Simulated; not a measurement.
Crystal: CaAs2Pd2.

```
CELL_PARAMETERS angstrom
-2.15490 2.15490 5.11336
2.15490 -2.15490 5.11336
2.15490 2.15490 -5.11336
ATOMIC_POSITIONS crystal
Pd 0.25000 0.75000 0.50000
Pd 0.75000 0.25000 0.50000
As 0.62025 0.62025 0.00000
As 0.37975 0.37975 0.00000
Ca 0.00000 0.00000 0.00000
```

The cell is a database's computed one.

```yaml
Program: an electronic-structure code
Task: relaxation of cell and atoms
Functional: PBEsol
Dispersion: D4
Potentials_or_basis: built-in PAW
Cutoff: "420 eV (not typed: the program's choice for these potentials)"
k_mesh: 9 × 9 × 9
Occupations: fermi-dirac, width 0.05 eV
Spin: no spin polarisation
```

At the start: volume 19.00 Å³/atom.

Problem. How do energy, volume and symmetry change on relaxing?

Solution. It ends after 5 steps and the volume is 18.18 Å³/atom (-4.3 %); space group I4/mmm (No. 139, to 0.05 Å).

The path:
```csv
step,energy change (eV),largest force (eV/Å),volume (Å³)
1,0.0000,0.2352,94.98
2,-0.0570,0.1388,90.10
3,-0.0601,0.0091,90.97
4,-0.0601,0.0022,90.89
5,-0.0594,0.0024,90.89
```

Final structure:
```
Pd As Ca
1.0
    -2.12151    2.12151    5.04857
     2.12151   -2.12151    5.04857
     2.12151    2.12151   -5.04857
Pd As Ca
2 2 1
Direct
  0.25000 0.75000 0.50000
  0.75000 0.25000 0.50000
  0.62013 0.62013 0.00000
  0.37987 0.37987 0.00000
  0.00000 0.00000 0.00000
```

Caveat: the plane-wave basis is chosen anew once the cell has moved, so the energies of steps on either side of that aren't comparable; pairwise dispersion overbinds metals, which lowers pressure and volume; the PAW data sets come from PBE, with cores solved anew for the run's functional, which leaves a small shift of forces and pressure.

Time and hardware: a run of the PBEsol+D4 cell relaxation behind this (5 atoms in its input) took 89 s of wall time on one thread of Intel Xeon at 2.3 GHz, with a peak memory of 0.61 GiB. The command was `dft run input.yaml --threads 1 --pin off --max-ram 3584MiB --backend cpu --events-out ev --progress --plain --runs-dir out`. The host was shared, so the time is rough. The program was a development build.
